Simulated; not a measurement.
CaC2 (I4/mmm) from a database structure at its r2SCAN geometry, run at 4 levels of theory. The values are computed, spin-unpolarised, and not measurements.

The LDA input:
```yaml
crystal:
  lattice:
    - [-1.933254412, 1.933254412, 3.1964262344]
    - [1.933254412, -1.933254412, 3.1964262344]
    - [1.933254412, 1.933254412, -3.1964262344]
  atoms:
    - { symbol: Ca, position: [0.0, 0.0, 0.0] }
    - { symbol: C, position: [0.5979117806, 0.5979117806, 0.0] }
    - { symbol: C, position: [0.4020882194, 0.4020882194, 0.0] }
kpoints:
  mp_grid: { grid: [10, 10, 10] }
  band_path:
    path:
      - [0.0, 0.0, 0.0]
      - [0.0, 0.0, 0.5]
      - [0.25, 0.25, 0.25]
      - [0.0, 0.5, 0.0]
      - [0.5, 0.5, -0.5]
      - [0.3414510415, 0.6585489585, -0.3414510415]
      - [-0.3414510415, 0.3414510415, 0.3414510415]
      - [-0.182902083, 0.182902083, 0.5]
      - [0.5, 0.5, -0.182902083]
      - [0.427083, 0.427083, -0.427083]
    npoints: 1
hamiltonian:
  xc: lda
scf:
  occupations: { method: fixed }
  n_extra_bands: 4
output:
  forces: true
  stress: true
  eigenvalues: true
```

Main results, then, where recorded, the levels near the gap in eV from the Fermi energy (columns number the bands from 0), one row a point of the path (Γ, X, P, N, M, S, S₀, R, G, Γ–M (0.85)):
```
Crystal: 3 atoms, lattice volume = 47.786 Å³
Symmetry: 16 space group operations
Space group: I4/mmm (ITA 139)
```
```
Basis set: ecut = 420 eV, 943 PW (Γ)
k-points: 102 of 1000
SCF converged after 6 iterations
Free energy (F): -2258.280846 eV
Fermi energy:    4.654433 eV
--- Forces (eV/Å), atoms counted from 1 ---
  atom   1  Ca      0.00000      0.00000      0.00000
  atom   2  C       0.00000      0.00000      0.23095
  atom   3  C       0.00000      0.00000    -0.23095
--- Stress (GPa, compression-positive) ---
       -3.994891       0.000000       0.000000
        0.000000      -3.994891       0.000000
        0.000000       0.000000      -4.308245
  P = ⅓ Tr σ = -4.0993 GPa (-40.993 kbar)
```
```tsv
band_6	band_7	band_8	band_9	band_10	band_11
-2.056	-0.968	-0.968	3.135	3.135	4.236
-2.726	-1.577	-1.061	1.183	5.742	6.421
-2.319	-2.319	-0.386	3.228	3.228	6.693
-2.321	-1.824	-0.823	4.839	5.897	6.010
-1.597	-1.597	-0.005	3.108	5.785	6.236
-2.743	-1.805	-0.405	4.821	5.464	6.096
-2.743	-1.805	-0.405	4.821	5.464	6.096
-2.500	-2.154	-0.632	2.824	5.987	6.026
-2.500	-2.154	-0.632	2.824	5.987	6.026
-1.577	-1.577	0.002	3.154	5.805	6.213
```

The LDA gap is indirect, 1.18 eV (Γ–M (0.85 of the way from Γ) to X), below the direct gap of 2.24 eV at X.

DDH-PBE0. Against the first input these blocks differ (the band path and keys that only write files left aside):
```yaml
crystal:
  host: atoms
kpoints:
  mp_grid: { grid: [6, 6, 6] }
hamiltonian:
  xc:
    exchange: pbe
    correlation: pbe
    exx: { coeff: inverse_dielectric }
```

```
ε∞ on k-mesh 4×4×4 of a primitive cell: xx 3.6123, yy 3.6123, zz 4.6505; 3/Tr ε∞, of that cell with its empty space = 0.2526297178697622
Basis set: ecut = 420 eV, 943 PW (Γ)
k-points: 30 of 216
hybrid outer 1: dexx = +1.025e-2 eV, tail = 2.60e-5 eV
hybrid outer 2: dexx = +1.496e-6 eV, tail = 1.57e-8 eV, Δε = 2.23e-3 eV, ΔF = 2.02e-4 eV/Å
hybrid SCF converged: 2 outer / 12 inner (+2 warm-up)
Free energy (F): -2319.941033 eV
Fermi energy:    3.617736 eV
--- Forces (eV/Å), atoms counted from 1 ---
  atom   1  Ca      0.00000      0.00000      0.00000
  atom   2  C       0.00000      0.00000    -0.30263
  atom   3  C       0.00000      0.00000      0.30263
--- Stress (GPa, compression-positive) ---
        0.395773       0.000000       0.000000
        0.000000       0.395773       0.000000
        0.000000       0.000000      -1.345484
  P = ⅓ Tr σ = -0.1846 GPa (-1.846 kbar)
```
```tsv
band_6	band_7	band_8	band_9	band_10	band_11
-2.399	-0.651	-0.651	5.573	5.573	6.875
-2.649	-1.343	-1.154	3.375	8.585	9.296
-2.161	-2.161	-0.468	5.626	5.626	9.593
-2.262	-1.572	-0.900	7.169	8.480	8.847
-1.374	-1.374	0.000	5.557	8.193	9.118
-2.635	-1.573	-0.407	7.433	7.957	8.879
-2.635	-1.573	-0.407	7.433	7.957	8.879
-2.383	-1.989	-0.652	5.119	8.853	8.862
-2.383	-1.989	-0.652	5.119	8.853	8.862
-1.349	-1.349	0.001	5.609	8.212	9.090
```

With DDH-PBE0 the valence top lies at Γ–M (0.85 of the way from Γ) and the conduction bottom at X, 3.37 eV higher; the smallest vertical gap, at X, is 4.53 eV. The mean pressure at these positions is -0.2 GPa, compression counted positive. The stress of a hybrid is loosely converged here.

Q: In the first input these blocks are replaced (the band path and keys that only write files left aside):
```yaml
kpoints:
  mp_grid: { grid: [6, 6, 6] }
hamiltonian:
  xc: pbe0
```
What comes out?

A:
```
Basis set: ecut = 420 eV, 943 PW (Γ)
k-points: 30 of 216
hybrid outer 1: dexx = +9.953e-3 eV, tail = 2.49e-5 eV
hybrid outer 2: dexx = +1.441e-6 eV, tail = 1.43e-8 eV, Δε = 2.18e-3 eV, ΔF = 9.30e-5 eV/Å
hybrid SCF converged: 2 outer / 12 inner (+2 warm-up)
Free energy (F): -2319.927546 eV
Fermi energy:    3.631847 eV
--- Forces (eV/Å), atoms counted from 1 ---
  atom   1  Ca      0.00000      0.00000      0.00000
  atom   2  C       0.00000      0.00000    -0.29326
  atom   3  C       0.00000      0.00000      0.29326
--- Stress (GPa, compression-positive) ---
        0.399776       0.000000       0.000000
        0.000000       0.399776       0.000000
        0.000000       0.000000      -1.305107
  P = ⅓ Tr σ = -0.1685 GPa (-1.685 kbar)
```
```tsv
band_6	band_7	band_8	band_9	band_10	band_11
-2.398	-0.654	-0.654	5.549	5.549	6.850
-2.650	-1.345	-1.153	3.354	8.557	9.267
-2.163	-2.163	-0.467	5.602	5.602	9.563
-2.263	-1.574	-0.899	7.145	8.454	8.819
-1.377	-1.377	0.000	5.534	8.170	9.089
-2.635	-1.575	-0.406	7.407	7.932	8.851
-2.635	-1.575	-0.406	7.407	7.932	8.851
-2.384	-1.990	-0.652	5.096	8.825	8.833
-2.384	-1.990	-0.652	5.096	8.825	8.833
-1.351	-1.351	0.001	5.586	8.189	9.061
```
With PBE0 the valence top lies at Γ–M (0.85 of the way from Γ) and the conduction bottom at X, 3.35 eV higher; the smallest vertical gap, at X, is 4.51 eV. The mean pressure at these positions is -0.2 GPa, compression counted positive. The stress of a hybrid is loosely converged here.

Q: Another run on the same cell gave
```
Basis set: ecut = 420 eV, 943 PW (Γ)
k-points: 30 of 216
hybrid outer 1: dexx = +4.135e-1 eV, tail = 3.27e-3 eV
hybrid outer 2: dexx = +1.984e-4 eV, tail = 1.96e-5 eV, Δε = 1.67e-2 eV, ΔF = 6.64e-2 eV/Å
hybrid outer 3: dexx = +2.792e-6 eV, tail = 1.69e-7 eV, Δε = 1.52e-3 eV, ΔF = 8.69e-3 eV/Å
hybrid outer 4: dexx = +1.253e-8 eV, tail = 6.42e-9 eV, Δε = 1.11e-4 eV, ΔF = 3.11e-4 eV/Å
hybrid SCF converged: 4 outer / 20 inner (+3 warm-up)
Free energy (F): -2291.250652 eV
Fermi energy:    1.139960 eV
--- Forces (eV/Å), atoms counted from 1 ---
  atom   1  Ca      0.00000      0.00000      0.00000
  atom   2  C       0.00000      0.00000    -2.56080
  atom   3  C       0.00000      0.00000      2.56080
--- Stress (GPa, compression-positive) ---
        6.501225       0.000000       0.000000
        0.000000       6.501225       0.000000
        0.000000       0.000000      -3.258641
  P = ⅓ Tr σ = 3.2479 GPa (32.479 kbar)
```
```tsv
band_6	band_7	band_8	band_9	band_10	band_11
-3.244	0.000	0.000	12.334	12.334	13.958
-2.592	-1.922	-0.933	9.517	16.399	17.379
-1.920	-1.920	-1.206	12.255	12.255	17.731
-2.175	-1.617	-1.091	13.702	15.679	16.549
-0.944	-0.944	-0.521	12.137	14.649	17.209
-2.646	-1.134	-0.842	14.362	14.933	16.503
-2.646	-1.134	-0.842	14.362	14.933	16.503
-2.226	-2.014	-0.979	11.557	16.409	16.767
-2.226	-2.014	-0.979	11.557	16.409	16.767
-0.908	-0.908	-0.531	12.205	14.683	17.163
```
Which level of theory and mesh gave it?

A: It is Hartree-Fock, judged by the exchange loop and the size of the gap (a near hybrid could fit too), on 6×6×6; the blocks that differ from the first input, but for the band path:
```yaml
kpoints:
  mp_grid: { grid: [6, 6, 6] }
hamiltonian:
  xc: hf
```
The Hartree-Fock gap is indirect, 9.52 eV (Γ to X), below the direct gap of 10.45 eV at X. With the atoms held, the mean pressure is +3.2 GPa (compression positive). (The program warns that its thresholds are loose for a hybrid's stress.)

Small level splittings and stresses of the hybrids carry the error of their coarser meshes.

Totals of different functionals can't be compared.

The meshes of the hybrids are coarse, so their gaps aren't converged to the digits shown.

Run times: 8 timed runs behind this (inputs of 3 atoms) needed 1.7 to 55 s of wall time each (median 17 s), on 2 threads of Arm Neoverse V2. For example: LDA single point, 1.7 s; PBE band structure, 2.1 s; PBE relaxation, 4.3 s; r2SCAN relaxation, 9.5 s; PBE0 single point, 44 s. Launch command: `dft run input.yaml --threads 2 --pin off --max-ram 2211MiB --backend cpu --events-out ev --progress --plain --runs-dir out`. This isn't a like-for-like benchmark. The machines were shared with other jobs. The program was a development build.
